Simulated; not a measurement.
## How far is PAW off for TlBiTe₂?

```
Tl Bi Te
1.0
     2.27645    1.31431    7.96378
    -2.27645    1.31431    7.96378
     0.00000   -2.62861    7.96378
Tl Bi Te
1 1 2
Cartesian
  0.0000 0.0000 11.9457
  0.0000 0.0000 0.0000
  0.0000 0.0000 17.6955
  0.0000 0.0000 6.1959
```

Atoms are numbered in the order listed.

The conventional cell has a = 4.553 Å, b = 4.553 Å, c = 23.891 Å, α = 90.00°, β = 90.00°, γ = 120.00°. Tl (atom 1) has 6 Te at 3.44 Å as nearest neighbours. Bi (atom 2) has 6 Te at 3.17 Å as nearest neighbours. Around Te (atom 3) lie 3 Bi at 3.17 Å and 3 Tl at 3.44 Å.

Structure from Materials Project entry mp-27438 (possibly hypothetical), not relaxed further.

No spin–orbit coupling, which matters for the heavy atoms here.

Levels of theory: DFT, PBEsol, PAW with the program's default frozen-core files, scalar-relativistic; DFT, PBEsol, all-electron PAW with datasets made for the crystal, scalar-relativistic; DFT, PBEsol, all-electron LAPW, scalar-relativistic.

For PAW: a Γ-centred 8×8×8 k mesh, Fermi–Dirac smearing of 0.03 eV, cutoff 420 eV, no spin polarisation; the PAW files were made with PBE, and the program remakes their frozen cores for this functional. The crystal-made all-electron datasets (AE datasets) take a cutoff of 240 eV at this cell. LAPW targets a basis error of 0.5 meV/atom. The runs share mesh, smearing and spin set-up. Plane-wave (PAW) pressures include the program's estimate of the Pulay term.

Stress and pressure are positive in compression.

No spin–orbit coupling: at heavy atoms the gradients can be off by tens of per cent for that reason.

Levels count from the top of the valence band.

```json
{"quantity": "pressure (GPa)", "PAW": "-1.67", "AE datasets": "-1.66", "LAPW": "-1.66"}
{"quantity": "stress xx (GPa)", "PAW": "-1.60", "AE datasets": "-1.59", "LAPW": "-1.59"}
{"quantity": "stress zz (GPa)", "PAW": "-1.81", "AE datasets": "-1.80", "LAPW": "-1.80"}
{"quantity": "band gap (eV)", "PAW": "0.369", "AE datasets": "0.369", "LAPW": "0.369"}
{"quantity": "highest filled level at F (eV)", "PAW": "-0.340", "AE datasets": "-0.340", "LAPW": "-0.340"}
{"quantity": "lowest empty level at F (eV)", "PAW": "0.605", "AE datasets": "0.605", "LAPW": "0.605"}
{"quantity": "highest filled level at S0 (eV)", "PAW": "-0.635", "AE datasets": "-0.635", "LAPW": "-0.635"}
{"quantity": "lowest empty level at S0 (eV)", "PAW": "1.276", "AE datasets": "1.275", "LAPW": "1.275"}
{"quantity": "highest filled level at H2 (eV)", "PAW": "-1.159", "AE datasets": "-1.160", "LAPW": "-1.160"}
{"quantity": "lowest empty level at H2 (eV)", "PAW": "1.949", "AE datasets": "1.948", "LAPW": "1.948"}
{"quantity": "field gradient Vzz at Tl1 (10²¹ V/m²)", "PAW": "-4.74", "AE datasets": "-4.87", "LAPW": "–"}
{"quantity": "field gradient Vzz at Bi2 (10²¹ V/m²)", "PAW": "-1.78", "AE datasets": "-1.74", "LAPW": "–"}
{"quantity": "field gradient Vzz at Te3 (10²¹ V/m²)", "PAW": "-1.43", "AE datasets": "-1.45", "LAPW": "–"}
```

PAW's pressure differs from the LAPW value by about 0.01 GPa or less. Datasets made for the crystal and LAPW share parts of one code, so their agreement isn't an independent check.

Timing: 3 timed runs behind this (inputs of 4 atoms) took 51 s to 3.4 min of wall time each, on one thread (processor not recorded). The program was a development build.
